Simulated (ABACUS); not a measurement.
# GdSe (Fm-3m) in ABACUS: notebook

The runs below take GdSe through single point, with PBE.

Everything below comes from runs of ABACUS 3.10.1. Logs are shortened: lines on timing, memory, paths and dates and some standing lists are left out, and cuts for length are marked.

**1. Starting point**

The structure is cubic, space group Fm-3m (No. 225). The conventional cell has a = 5.771 Å, b = 5.771 Å, c = 5.771 Å, α = 90.00°, β = 90.00°, γ = 90.00°. Gd (site symmetry m-3m) has 6 Se at 2.89 Å as nearest neighbours. Se (site symmetry m-3m) is surrounded by 6 Gd at 2.89 Å.

**2. Single point, PBE, collinear spin, ferromagnetic start**

The input, INPUT:

```
INPUT_PARAMETERS
suffix              GdSe
calculation         scf
basis_type          lcao
pseudo_dir          ./
orbital_dir         ./
symmetry            1
dft_functional      pbe
ecutwfc             100
pseudo_rcut         10
nspin               2
nbands              18
ks_solver           genelpa
smearing_method     fd
smearing_sigma      0.00367493
scf_thr             1e-07
scf_nmax            100
mixing_type         broyden
mixing_beta         0.4
cal_force           1
cal_stress          1
out_mul             1
```

The input, STRU:

```
ATOMIC_SPECIES
Gd 157.2500 Gd.upf
Se 78.9710 Se.upf

NUMERICAL_ORBITAL
Gd_confined-atom_8au_3s2p2d1f.orb
Se_confined-atom_7au_2s2p2d.orb

LATTICE_CONSTANT
1.8897261246

LATTICE_VECTORS
0.0000000000 2.8855000000 2.8855000000
2.8855000000 0.0000000000 2.8855000000
2.8855000000 2.8855000000 0.0000000000

ATOMIC_POSITIONS
Direct

Gd
0.0
1
0.0000000000 0.0000000000 0.0000000000 1 1 1 mag 0

Se
0.0
1
0.5000000000 0.5000000000 0.5000000000 1 1 1 mag 0
```

The input, KPT:

```
K_POINTS
0
Gamma
8 8 8 0 0 0
```

Potentials or basis: PseudoDojo NC SR 0.4.1 PBE standard, lanthanides 3+ (f in core), DZP LCAO (the cutoffs set its grid).

On the command line:

```bash
OMP_NUM_THREADS=1 mpirun -np 4 abacus > log
```

running log:

```text
ABACUS v3.10.1

               Atomic-orbital Based Ab-initio Computation at UStc

 ------------------------------------------------------------------------------------

 READING GENERAL INFORMATION
                           global_out_dir = OUT.GdSe/
                           global_in_card = INPUT
                               pseudo_dir = ./
                              orbital_dir = ./
                                    DSIZE = 4
                                    GSIZE = 1

 READING UNITCELL INFORMATION
                                    ntype = 2
                  lattice constant (Bohr) = 1.88973
              lattice constant (Angstrom) = 1

 READING ATOM TYPE 1
                               atom label = Gd
                      L=0, number of zeta = 3
                      L=1, number of zeta = 2
                      L=2, number of zeta = 2
                      L=3, number of zeta = 1
             number of atom for this type = 1
               magnetization of element 1 = 0

 READING ATOM TYPE 2
                               atom label = Se
                      L=0, number of zeta = 2
                      L=1, number of zeta = 2
                      L=2, number of zeta = 2
             number of atom for this type = 1
               magnetization of element 2 = 0
          Autoset magnetism for this atom = 1
          Autoset magnetism for this atom = 1

                        TOTAL ATOM NUMBER = 2
DIRECT COORDINATES
    atom                   x                   y                   z     mag                  vx                  vy                  vz
taud_Gd1            0.0000000000        0.0000000000        0.0000000000  1.0000        0.0000000000        0.0000000000        0.0000000000
taud_Se1            0.5000000000        0.5000000000        0.5000000000  1.0000        0.0000000000        0.0000000000        0.0000000000

                          Volume (Bohr^3) = 324.257
                             Volume (A^3) = 48.0499

 Lattice vectors: (Cartesian coordinate: in unit of a_0)
                   +0             +2.8855             +2.8855
              +2.8855                  +0             +2.8855
              +2.8855             +2.8855                  +0
 Reciprocal vectors: (Cartesian coordinate: in unit of 2 pi/a_0)
             -0.17328            +0.17328            +0.17328
             +0.17328            -0.17328            +0.17328
             +0.17328            +0.17328            -0.17328
 The esolver type has been set to : ksdft_lcao

                PAO radial cut off (Bohr) = 10

 Read in pseudopotential file is Gd.upf
                     pseudopotential type = NC
          exchange-correlation functional = PBE
                 nonlocal core correction = 1
                        valence electrons = 11
                                     lmax = 3
                           number of zeta = 4
                     number of projectors = 7
                           L of projector = 0
                           L of projector = 0
                           L of projector = 1
                           L of projector = 1
                           L of projector = 2
                           L of projector = 2
                           L of projector = 3
                PAO radial cut off (Bohr) = 10

 Read in pseudopotential file is Se.upf
                     pseudopotential type = NC
          exchange-correlation functional = PBE
                 nonlocal core correction = 1
                        valence electrons = 16
                                     lmax = 2
                           number of zeta = 3
                     number of projectors = 6
                           L of projector = 0
                           L of projector = 0
                           L of projector = 1
                           L of projector = 1
                           L of projector = 2
                           L of projector = 2
     initial pseudo atomic orbital number = 19
 The readin total magnetization is 2

 SETUP THE ELECTRONS NUMBER
            electron number of element Gd = 11
      total electron number of element Gd = 11
            electron number of element Se = 16
      total electron number of element Se = 16
            AUTOSET number of electrons:  = 27
                           occupied bands = 14
                                   NLOCAL = 44
                                   NBANDS = 18
                                   NBANDS = 18
                                   NLOCAL = 44

[... 69 lines left out ...]
 SETUP K-POINTS
                                    nspin = 2
                   Input type of k points = Monkhorst-Pack(Gamma)
                                   nkstot = 512
                       right hand lattice = 1
(for reciprocal lattice: )
                             BRAVAIS TYPE = 2
                     BRAVAIS LATTICE NAME = 02. Cubic I (body-centered)
                                    ibrav = 2
                       right hand lattice = 1
(for k-lattice: )
                             BRAVAIS TYPE = 2
                     BRAVAIS LATTICE NAME = 02. Cubic I (body-centered)
                                    ibrav = 2
                       right hand lattice = 1
                        ROTATION MATRICES = 48
                               nkstot_ibz = 29
K-POINTS REDUCTION ACCORDING TO SYMMETRY
     IBZ    DIRECT_X    DIRECT_Y    DIRECT_Z  WEIGHT  ibz2bz
       1  0.00000000  0.00000000  0.00000000  0.0020       0
       2  0.12500000  0.12500000  0.12500000  0.0156       1
       3  0.25000000  0.25000000  0.25000000  0.0156       2
       4  0.37500000  0.37500000  0.37500000  0.0156       3
       5  0.50000000  0.50000000  0.50000000  0.0078       4
       6  0.12500000  0.12500000  0.00000000  0.0117       9
[... 21 lines left out ...]
      28 -0.12500000  0.50000000  0.37500000  0.0234     101
      29  0.50000000  0.25000000 -0.25000000  0.0117     166

                               nkstot now = 29
[... K-POINTS DIRECT COORDINATES: 29 rows ...]

           k-point number in this process = 29
       minimum distributed K point number = 29
[... stars of the k points ...]
                             nks(nspin=2) = 58
                          nkstot(nspin=2) = 58

[... K-POINTS CARTESIAN COORDINATES: 58 rows ...]

[... K-POINTS DIRECT COORDINATES: 58 rows ...]

 SETUP PLANE WAVES FOR WAVE FUNCTIONS
     energy cutoff for wavefunc (unit:Ry) = 100
              fft grid for wave functions = [ 50, 50, 50 ]
                    number of plane waves = 6855
                         number of sticks = 475

 PARALLEL PW FOR WAVE FUNCTIONS
     PROC   COLUMNS(POT)             PW
        1            119           1715
        2            118           1712
        3            119           1714
        4            119           1714
 --------------- sum -------------------
        4            475           6855

 SET NONLOCAL PSEUDOPOTENTIAL PROJECTORS
 SET NONLOCAL PSEUDOPOTENTIAL PROJECTORS
 max number of nonlocal projetors among all species is 7

 -------------------------------------------
 SELF-CONSISTENT
 -------------------------------------------

 SETUP SEARCHING RADIUS FOR PROGRAM TO SEARCH ADJACENT ATOMS
                  longest orb rcut (Bohr) = 8
   longest nonlocal projector rcut (Bohr) = 2.54
                     search radius (Bohr) = 21.1
              searching radius is (Bohr)) = 21.1
         searching radius unit is (Bohr)) = 1.89
                         PeriodicBoundary = 1
                        Radius(unit:lat0) = 11.2
                                   glayer = [ 5, 5, 5 ]
                             glayer_minus = [ 4, 4, 4 ]

Find the coordinate range of the input atom(unit:lat0).
                                  min_tau = [ -23.1, -23.1, -23.1 ]
                                  max_tau = [ 26, 26, 26 ]
                                BoxNumber = [ 9, 9, 9 ]

 SETUP EXTENDED REAL SPACE GRID FOR GRID INTEGRATION
                          real space grid = [ 50, 50, 50 ]
                 big cell numbers in grid = [ 10, 10, 10 ]
             meshcell numbers in big cell = [ 5, 5, 5 ]
                        extended fft grid = [ 13, 13, 13 ]
                dimension of extened grid = [ 37, 37, 37 ]
                            UnitCellTotal = 125
              Atom number in sub-FFT-grid = 2
    Local orbitals number in sub-FFT-grid = 44
                                ParaV.nnr = 30258
                                 init_chg = atomic

 LCAO ALGORITHM --------------- ION=   1  ELEC=   1--------------------------------
          total magnetism (Bohr mag/cell) = 0.2423
       absolute magnetism (Bohr mag/cell) = 0.242301
                        nelec for spin up = 13.6212
                      nelec for spin down = 13.3788
[... 196 lines left out ...]
 Density error is 6.94623719784e-08
----------------------------------------------------------
     Energy           Rydberg                 eV
----------------------------------------------------------
 E_KohnSham     -325.9320595615      -4434.5331709115
 E_KS(sigma->0) -325.9316435855      -4434.5275112675
 E_Harris       -325.9320576134      -4434.5331444067
 E_band         -30.3075009744       -412.3547053930
 E_one_elec     -144.1870878708      -1961.7659730694
 E_Hartree      81.1979899014        1104.7553288061
 E_xc           -69.2730839831       -942.5086602030
 E_Ewald        -193.6690456570      -2635.0025471572
 E_entropy(-TS) -0.0008319520        -0.0113192880
 E_descf        0.0000000000         0.0000000000
 E_exx          0.0000000000         0.0000000000
 E_Fermi        0.9901594788         13.4718108400
----------------------------------------------------------

 charge density convergence is achieved
 final etot is -4434.5331709 eV
 EFERMI = 13.47181084 eV

 STATE ENERGY(eV) AND OCCUPATIONS    NSPIN == 2
SPIN UP :
 1/29 kpoint (Cartesian) = 0.0000 0.0000 0.0000 (1390 pws)
       1       -35.4725     0.00195312
       2       -35.4725     0.00195312
       3       -35.4535     0.00195312
       4       -35.4535     0.00195312
       5       -35.4535     0.00195312
       6       -31.7712     0.00195312
[... 98 lines left out ...]
       5       -35.4535      0.0117188
       6       -31.7682      0.0117188
[... 10 lines left out ...]
      17        14.2288    3.11621e-09
      18        14.5010    1.34783e-11

[... levels at 52 further k points ...]

-------------------------------------------------
 Total Magnetism (uB)
-------------------------------------------------
                        Gd1         0.0000000865
                        Se1        -0.0000000164
-------------------------------------------------

 correction force for each atom along direction 1 is 9.95456e-15
 correction force for each atom along direction 2 is 2.38148e-15
 correction force for each atom along direction 3 is 2.23465e-15
------------------------------------------------------------------------------------------
 TOTAL-FORCE (eV/Angstrom)
------------------------------------------------------------------------------------------
                       Gd1         0.0000000000         0.0000000000         0.0000000000
                       Se1         0.0000000000         0.0000000000         0.0000000000
------------------------------------------------------------------------------------------

----------------------------------------------------------------
 TOTAL-STRESS (KBAR)
----------------------------------------------------------------
        32.9149047476        -0.0000000000         0.0000000000
        -0.0000000000        32.9149047476         0.0000000000
         0.0000000000        -0.0000000000        32.9149047476
----------------------------------------------------------------
 TOTAL-PRESSURE: 32.914905 KBAR

 --------------------------------------------
 !FINAL_ETOT_IS -4434.5331709115162084 eV
 --------------------------------------------
```

Wall time 12 s (4 MPI ranks of AMD EPYC 9B45 (Zen 5), shared host); peak memory 0.52 GiB.

Results:

| Item | Value |
| --- | --- |
| Free energy | -4434.5332 eV |
| Band gap on the k mesh | none (metal or under the smearing width) |
| Net moment | 0.00 μB per cell |
| Absolute moment | 0.00 μB per cell |
| Mulliken charges | Gd -0.29; Se +0.29 e |

Caveat: the atomic orbitals were generated for these runs and aren't a published set; Mulliken charges move with the basis; all typed moments are zero, and the program then starts from 1 μB on every atom; spin-orbit coupling is left out, which moves the levels of the heavy elements; the 4f electrons are frozen in the core as for a trivalent ion, so they carry no moment and show no levels; the basis of atomic orbitals isn't converged, which shifts pressures, moduli and gaps. With open d or f shells a metallic result of PBE can be an artefact of self-interaction; +U or a hybrid may open a gap.

**3. Single point, PBE, collinear spin, ferromagnetic start (atoms moved at random, drawn with an rms of 0.05 Å)**

INPUT is that of step 2.

STRU: that of step 2 with these lines changed.

```diff
@@ -22,3 +22,3 @@
 1
-0.0000000000 0.0000000000 0.0000000000 1 1 1 mag 0
+0.0047360000 -0.0086460000 0.0046620000 1 1 1 mag 0
 
@@ -27,2 +27,2 @@
 1
-0.5000000000 0.5000000000 0.5000000000 1 1 1 mag 0
+0.5003210000 0.4999670000 0.5028510000 1 1 1 mag 0
```

KPT is that of step 2.

Potentials or basis: PseudoDojo NC SR 0.4.1 PBE standard, lanthanides 3+ (f in core), DZP LCAO (the cutoffs set its grid).

On the command line:

```bash
OMP_NUM_THREADS=1 mpirun -np 4 abacus > log
```

It took 22 s on 4 MPI ranks of AMD EPYC 9B45 (Zen 5), shared host; peak memory 0.72 GiB.

Results (log left out):

| Quantity | Value |
| --- | --- |
| Free energy | -4434.5300 eV |
| Largest force | 0.212 eV/Å |
| Band gap on the k mesh | none (metal or under the smearing width) |
| Net moment | 0.00 μB per cell |
| Absolute moment | 0.00 μB per cell |
| Mulliken charges | Gd -0.29; Se +0.29 e |

Forces in eV/Å, atoms in the order of the input:
```
Gd   0.142 -0.130  0.088
Se  -0.142  0.130 -0.088
```

Caveat: the atomic orbitals were generated for these runs and aren't a published set; Mulliken charges move with the basis; all typed moments are zero, and the program then starts from 1 μB on every atom; spin-orbit coupling is left out, which moves the levels of the heavy elements; the 4f electrons are frozen in the core as for a trivalent ion, so they carry no moment and show no levels; the basis of atomic orbitals isn't converged, which shifts pressures, moduli and gaps.

[end of part 1 of 2]
